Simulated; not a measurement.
Geometry optimisation: input, command and trajectory.

```yaml
crystal:
  lattice:
    - [2.976, 0.0, 0.0]
    - [0.0, 2.976, 0.0]
    - [0.0, 0.0, 2.976]
  atoms:
    - { symbol: Ti, position: [0.5, 0.5, 0.5] }
    - { symbol: Fe, position: [0.0, 0.0, 0.0], spin: 0.12 }
basis:
  ecutwfc: 420
kpoints:
  mp_grid: { grid: [14, 14, 14] }
hamiltonian:
  xc: pbe
scf:
  occupations: { method: gaussian, width: 0.1 }
output:
  forces: true
  stress: true
  eigenvalues: true
  populations: true
  write_density: true
  write_potential: true
  elf: true
  volumetric_format: npy
magnetization:
  spin_polarized: true
relax:
  adjacent_minimum: "off"
  f_tol: 0.005
  max_steps: 80
  cell: { stress_tol: 0.05 }
```

```bash
dft run input.yaml --threads 1 --pin off --max-ram 2560MiB --backend cpu --events-out ev --progress --plain --runs-dir out
```

Level of theory: DFT PBE, scalar-relativistic, plane waves, PAW.

Of 4 frames 3 are shown, positions in Å and forces in eV/Å; the SCF threshold varies from step to step. Steps run on the plane waves of an earlier cell, with a Pulay correction in the pressure. The basis is chosen afresh for the last frame, the zero of the energies, and at times for earlier ones too; energy and pressure step there, also at an unchanged geometry.

```xyz
2
Lattice="2.9760 0.0000 0.0000 0.0000 2.9760 0.0000 0.0000 0.0000 2.9760" Properties=species:S:1:pos:R:3:forces:R:3 pbc="T T T" step=1 free_energy_over_end_meV_per_atom=3.67 pressure_GPa=-4.03
Ti    1.4880    1.4880    1.4880    0.0000    0.0000    0.0000
Fe    0.0000    0.0000    0.0000    0.0000    0.0000    0.0000
2
Lattice="2.9539 0.0000 0.0000 0.0000 2.9539 0.0000 0.0000 0.0000 2.9539" Properties=species:S:1:pos:R:3:forces:R:3 pbc="T T T" step=2 free_energy_over_end_meV_per_atom=-0.08 pressure_GPa=0.09
Ti    1.4769    1.4769    1.4769    0.0000    0.0000    0.0000
Fe    0.0000    0.0000    0.0000    0.0000    0.0000    0.0000
2
Lattice="2.9543 0.0000 0.0000 0.0000 2.9543 0.0000 0.0000 0.0000 2.9543" Properties=species:S:1:pos:R:3:forces:R:3 pbc="T T T" step=4 free_energy_over_end_meV_per_atom=0.00 pressure_GPa=0.00
Ti    1.4772    1.4772    1.4772    0.0000    0.0000    0.0000
Fe    0.0000    0.0000    0.0000    0.0000    0.0000    0.0000
```

It took 35 s on 1 thread of Arm Neoverse V2, on a shared host, peak memory 0.4 GiB.